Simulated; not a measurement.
**LaB2Rh2C: a single-point run**

Wanted: a converged single-point run for LaB2Rh2C, and a check of what comes out. The structure is shown as the input types it.

Method: DFT, PBE, PAW with the program's default frozen-core files, scalar-relativistic (as first typed).

1 further run of the same task is left out (it didn't finish).

**1. The system as given**

The structure is tetragonal, space group I4/mmm (No. 139). The conventional cell has a = 3.904 Å, b = 3.904 Å, c = 10.360 Å, α = 90.00°, β = 90.00°, γ = 90.00°. Around La (site symmetry 4/mmm) lie 4 C at 2.76 Å and 8 B at 3.14 Å. Around B (site symmetry 4mm) lie 1 C at 1.50 Å. Rh (site symmetry -4m2) is surrounded by 4 B at 2.23 Å. C (site symmetry 4/mmm) is surrounded by 2 B at 1.50 Å.

Coordinates:

```
CELL_PARAMETERS angstrom
-1.95224 1.95224 5.17988
1.95224 -1.95224 5.17988
1.95224 1.95224 -5.17988
ATOMIC_POSITIONS crystal
La 0.00000 0.00000 0.00000
B 0.35503 0.35503 0.00000
B 0.64497 0.64497 0.00000
Rh 0.25000 0.75000 0.50000
Rh 0.75000 0.25000 0.50000
C 0.50000 0.50000 0.00000
```

**2. Running it**

Contents of input.yaml:

```yaml
crystal:
  lattice:
    - [-1.952237, 1.952237, 5.179878]
    - [1.952237, -1.952237, 5.179878]
    - [1.952237, 1.952237, -5.179878]
  atoms:
    - { symbol: La, position: [0.0, 0.0, 0.0] }
    - { symbol: B, position: [0.355029, 0.355029, 0.0] }
    - { symbol: B, position: [0.644971, 0.644971, 0.0] }
    - { symbol: Rh, position: [0.25, 0.75, 0.5] }
    - { symbol: Rh, position: [0.75, 0.25, 0.5] }
    - { symbol: C, position: [0.5, 0.5, 0.0] }
kpoints:
  mp_grid: { grid: [10, 10, 10] }
  band_path:
    path:
      - [0.0, 0.0, 0.0]
      - [0.0, 0.0, 0.5]
      - [0.25, 0.25, 0.25]
      - [0.0, 0.5, 0.0]
      - [0.0, 0.0, 0.0]
      - [0.5, 0.5, -0.5]
      - [0.2855112554, 0.7144887446, -0.2855112554]
      - [-0.2855112554, 0.2855112554, 0.2855112554]
      - [0.0, 0.0, 0.0]
    npoints: 14
scf:
  occupations: { method: fermi_dirac, width: 0.05 }
  max_iter: 50
hamiltonian:
  xc: pbe
  pseudopotentials: { kind: paw }
output:
  forces: true
  stress: true
  eigenvalues: true
  efg: { contact_densities: true }
  populations: true
magnetization:
  spin_polarized: true
  initial_magnetization: 15
```

Command:

```console
$ dft run input.yaml --threads 2 --pin off --max-ram 6144MiB --backend cpu --events-out ev --progress --plain --runs-dir out
```

**Question.** How will this run end, and is anything wrong with its input?

This run ends as converged, with warnings (given moment on shells, gradients without spin orbit, seeded moment not kept). Its log warns: «where an SCF of this run starts from atoms to list the orders of its open shells, La (site 0, from 0) starts with 0.13 μB on its 4f shell and 0.87 μB on its 5d shell ...»

In the input, magnetization.spin_polarized is true; magnetization.initial_magnetization is 15. The typed moment seeds the first density and isn't held; the loop moved away from it. The run ends with a total moment of 0.00 μB.

The test: delete magnetization.spin_polarized and magnetization.initial_magnetization (the default then holds).

Timing: of two timed runs behind this (inputs of 6 atoms), the shorter took 55 s of wall time and the longer 2 min, on 2 threads (processor not recorded). The program was a development build.
